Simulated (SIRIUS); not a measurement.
The system is MgTe.

```
CELL_PARAMETERS angstrom
4.52000 0.00000 0.00000
-2.26000 3.91443 0.00000
0.00000 0.00000 7.33000
ATOMIC_POSITIONS crystal
Te 0.66667 0.33333 0.88500
Te 0.33333 0.66667 0.38500
Mg 0.66667 0.33333 0.50000
Mg 0.33333 0.66667 0.00000
```

Base run:

- Program: SIRIUS 7.12.0
- Functional: PBEsol
- Potentials or basis: all-electron FP-LAPW
- Cutoff: 158 eV
- Basis: apw+lo standard
- k mesh: 7 × 7 × 4
- Occupations: fermi-dirac, width 0.05 eV
- Spin: no spin polarisation

Its results: band gap on the k mesh 2.43 eV, direct; largest force 0.225 eV/Å.

Problem. The run is repeated on the same cell with these changes: functional from PBEsol to PBE. What comes out?

Solution. Band gap on the k mesh 2.56 eV, direct; largest force 0.233 eV/Å.

Caveats: spin-orbit coupling is left out, which moves the levels of the heavy elements.

Wall time of the runs with 4 atoms in the input: PBE band structure, 4.9 min; PBEsol band structure, 5 min. They ran on one thread of Arm Neoverse V2. This isn't a like-for-like benchmark. The hosts were shared, so the times are rough.
